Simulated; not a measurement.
Write the native input for the program that does the following.

- Task: relaxation of cell and atoms
- Functional: PBE
- Dispersion: D3(BJ)-ATM
- Potentials or basis: built-in PAW
- Cutoff: 420 eV (not typed: the program's choice for these potentials)
- k mesh: 8 × 8 × 8
- Occupations: fermi-dirac, width 0.05 eV
- Spin: no spin polarisation

GaGeTe:

```
CELL_PARAMETERS angstrom
2.03608 1.17553 12.00491
-2.03608 1.17553 12.00491
0.00000 -2.35107 12.00491
ATOMIC_POSITIONS crystal
Te 0.88637 0.88637 0.88637
Te 0.11363 0.11363 0.11363
Ge 0.67776 0.67776 0.67776
Ge 0.32224 0.32224 0.32224
Ga 0.74541 0.74541 0.74541
Ga 0.25459 0.25459 0.25459
```

The cell is a database's computed one.

One way to write it, as run:

input.yaml

```yaml
crystal:
  lattice:
    - [2.0360825463, 1.1755328062, 12.0049082522]
    - [-2.0360825463, 1.1755328062, 12.0049082522]
    - [0.0, -2.3510656124, 12.0049082522]
  atoms:
    - { symbol: Te, position: [0.88636525, 0.88636525, 0.88636525] }
    - { symbol: Te, position: [0.11363475, 0.11363475, 0.11363475] }
    - { symbol: Ge, position: [0.67776313, 0.67776313, 0.67776313] }
    - { symbol: Ge, position: [0.32223687, 0.32223687, 0.32223687] }
    - { symbol: Ga, position: [0.74540703, 0.74540703, 0.74540703] }
    - { symbol: Ga, position: [0.25459297, 0.25459297, 0.25459297] }
hamiltonian:
  xc: pbe
  pseudopotentials: { kind: paw }
  dispersion: d3bjatm
kpoints:
  mp_grid: { grid: [8, 8, 8] }
scf:
  occupations: { method: fermi_dirac, width: 0.05 }
output:
  forces: true
  stress: true
  eigenvalues: true
relax:
  f_tol: 0.01
  max_steps: 40
  cell: { stress_tol: 0.05 }
```

Potentials or basis: built-in PAW.

Launch:

```bash
$ dft run input.yaml --threads 2 --pin off --max-ram 5632MiB --backend cpu --events-out ev --progress --plain --runs-dir out
```

It gave:

```yaml
Relaxed_volume: 27.74 Å³/atom
Relaxed_cell: a = 11.818 Å, b = 11.818 Å, c = 11.818 Å, α = 19.85°, β = 19.85°, γ = 19.85°
Space_group_after_relaxing_to_0.05_Å: R-3m (No. 166)
Energy_gained_by_relaxing: 5.7 meV/atom
Ionic_steps: 6
Pressure_after_relaxing: 0.0 GPa
Largest_force_after_relaxing: 0.005 eV/Å
Band_gap_on_the_k_mesh: none (metal or under the smearing width)
```

Caveat: the plane-wave basis is chosen anew once the cell has moved, so the energies of steps on either side of that aren't comparable; pairwise dispersion overbinds metals, which lowers pressure and volume.

Wall time 97 s on 2 threads of Arm Neoverse V2 (shared host), peak memory 0.76 GiB.
